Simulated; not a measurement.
**BN: the effect of functional**

The system is BN.

```
N B
1.0
     1.22558    0.70759    3.30408
    -1.22558    0.70759    3.30408
     0.00000   -1.41518    3.30408
N B
1 1
Direct
  0.66724 0.66724 0.66724
  0.00033 0.00033 0.00033
```

The cell is a database's computed one.

The cell isn't the ideal one: volume scaled by 0.94.

Alike in all runs:

```yaml
Program: an electronic-structure code
Task: single point
Potentials_or_basis: all-electron LAPW, scalar-relativistic
Basis_error_allowed: 0.001 eV/atom
k_mesh: 12 × 12 × 12
Occupations: fermi-dirac, width 0.05 eV
Spin: no spin polarisation
```

```tsv
functional	cutoff	gap on the mesh (eV)	pressure (GPa)
LDA	550 eV (chosen from the basis error)	4.17	12.0
PBEsol	547 eV (chosen from the basis error)	4.25	17.3
r2SCAN	547 eV (chosen from the basis error)	?	?
```

What does the run with functional r2SCAN give?

gap on the mesh 4.87 eV; pressure 16.5 GPa.

A k mesh can miss the band edges.

Timing: 3 timed runs behind this (inputs of 2 atoms) needed 39 to 63 s of wall time each, on one thread of Arm Neoverse N1 or Arm Neoverse V1. The hosts were shared with other jobs. The program was a development build.
